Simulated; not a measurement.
**YHSe: strain energy, fitted**

YHSe, P-6m2, a = 3.844 Å, c = 3.917 Å. The structure is a Materials Project entry; whether it is the stable form wasn't checked. The program: PBE, PAW, 420 eV, Γ-centred 9×9×8 mesh on 3 atoms, Gaussian smearing 0.02 eV; no spin polarisation. Series: biaxial strain in the a-b plane, c and atoms relaxed; x is the strain in per cent. y is the free energy over the unstrained cell, V0 = 16.710 Å³/atom.

```tsv
x (%)	y (meV/atom)
-3.0	?
-2.0	8.81
-1.0	2.16
0.0	0.00
1.0	2.06
2.0	8.08
3.0	17.82
```

Task: Fit y = c2 x² + c3 x³ to the other rows, turn c2 into a modulus, and predict the missing energy.

Result: Least squares on the rows shown. y = 2.1127 x² − 0.044465 x³. In eV per unit strain² c2 is 21.13; M is the biaxial modulus (E = M V0 ε²): 21.13 × 160.2 / (16.710) = 203 GPa. At x = -3.0 the fit asked for gives 20.21 meV/atom. The run gave 20.26 meV/atom, so the fit is 0.05 meV/atom too low, a small miss on the scale of the series.

Time and hardware: 14 of the runs behind this (inputs of 3 atoms) took 6.3 to 25 s of wall time each (median 11 s), on one thread (processor not recorded). The program was a development build.
